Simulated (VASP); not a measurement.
**ZrSiO4 (Zircon): single point with RPBE**

The system is ZrSiO4 (Zircon).

```xyz
12
Lattice="-3.3035 3.3035 2.9910 3.3035 -3.3035 2.9910 3.3035 3.3035 -2.9910" Properties=species:S:1:pos:R:3 pbc="T T T"
O     3.3035   -1.2150    2.5705
O     3.3035    2.0885   -1.0750
Zr    0.0000    0.0000    0.0000
Zr    0.0000    3.3035    1.4955
Si    0.0000    0.0000    2.9910
Si    3.3035    0.0000    1.4955
O     2.0885    3.3035    1.0750
O     1.2150    0.0000    4.0660
O     2.0885    0.0000    0.4205
O     4.5185    0.0000    0.4205
O     3.3035    1.2150    2.5705
O     0.0000    1.2150    1.9160
```

- Program: VASP 6.6.1
- Task: single point
- Functional: RPBE
- Potentials or basis: VASP PAW PBE potentials, release 64 (O, Zr_sv, Si)
- Cutoff: 520 eV
- k mesh: 6 × 6 × 6
- Occupations: gaussian, width 0.1 eV
- Spin: no spin polarisation
- Further INCAR settings: ALGO = Normal; EDIFF = 1.00e-06

The pressure is 11.2 GPa, the largest force is 0.381 eV/Å and the band gap on the k mesh is 4.78 eV, indirect (least direct gap 5.00 eV).

Forces on the atoms (eV/Å):
```
O    0.000 -0.344  0.164
O    0.000 -0.344 -0.164
Zr   0.000  0.000  0.000
Zr   0.000  0.000  0.000
Si   0.000  0.000  0.000
Si   0.000  0.000  0.000
O   -0.344  0.000  0.164
O    0.344  0.000  0.164
O   -0.344  0.000 -0.164
O    0.344  0.000 -0.164
O    0.000  0.344  0.164
O    0.000  0.344 -0.164
```

Stress tensor (GPa, compression positive):
```
10.91  0.00  0.00
 0.00 10.91  0.00
 0.00  0.00 11.67
```

Levels at points of the mesh, in eV from the valence-band top:
```
           k point  band 36  band 37  band 38  band 39  band 40  band 41  band 42  band 43  band 44  band 45
(0.00, 0.00, 0.00)    -0.66    -0.55    -0.54    -0.54     0.00     5.00     5.37     5.45     5.45     6.31
(0.50, 0.00, 0.00)    -1.15    -0.96    -0.83    -0.25    -0.17     4.95     5.18     5.84     5.92     6.14
(0.50, 0.50, 0.00)    -0.99    -0.93    -0.93    -0.60    -0.60     4.83     4.83     5.79     5.79     5.82
(0.50, 0.50, 0.50)    -1.35    -1.11    -1.11    -0.75    -0.75     5.52     5.52     5.87     5.87     5.95
```

It took 120 s on 1 thread of Intel(R) Xeon(R) 6975P-C (Granite Rapids) (shared host), peak memory 0.33 GiB.

Caveat: the PAW data sets were made with another functional, which shifts forces and pressure a little. A k mesh can miss the band edges.
